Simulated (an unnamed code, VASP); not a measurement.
Two plane-wave programs on CsI

```xyz
2
Lattice="4.6660 0.0000 0.0000 0.0000 4.6660 0.0000 0.0000 0.0000 4.6660" Properties=species:S:1:pos:R:3 pbc="T T T"
Cs    0.0000    0.0000    0.0000
I     2.3330    2.3330    2.3330
```

Alike in both runs: functional PBE; k mesh 6 × 6 × 6; occupations gaussian, width 0.02 eV; no spin polarisation.

The unnamed code relaxed the structure, and its values are those at the end. VASP's run is a single point on that final structure, the one shown.

```csv
,VASP,unnamed code
version,VASP 6.6.1,unnamed code
potentials or method,"VASP PAW PBE potentials, release 64 (Cs_sv, I)","scalar-relativistic, plane waves, PAW"
plane-wave cutoff (eV),520,420
valence electrons in the cell,16,26
```

```csv
,VASP,unnamed code,unnamed code less VASP
gap on the k mesh at the Fermi level (eV),3.68,3.69,+0.011
least direct gap on the mesh (eV),3.77,3.78,+0.009
pressure (GPa),0.0,0.0,-0.02
```

The functional is the same, so the differences come from potentials, cutoffs and numerics. The two sets of potentials don't hold the same shells in valence.

Caveats: spin-orbit coupling is left out, which moves the levels of the heavy elements. PBE gaps usually lie below the measured ones, often by a third to a half. A k mesh can miss the band edges.

How long it took:

|  | unnamed code | VASP |
| --- | --- | --- |
| wall time | 9.4 s | not given |
| run on | 1 thread | 1 core |
| processor | Arm Neoverse V2 | Intel Xeon 6975P-C (Granite Rapids) |
| launch command | `dft run input.yaml --threads 1 --pin off --max-ram 2560MiB --backend cpu --events-out ev --progress --plain --runs-dir out` | `mpirun -np 1 vasp_std > vasp.out` |

Each time is that of a single run on a shared host, so it is rough. The unnamed code's time covers its whole relaxation, of 5 steps. The unnamed code was a development build. These times show the scale of the cost.
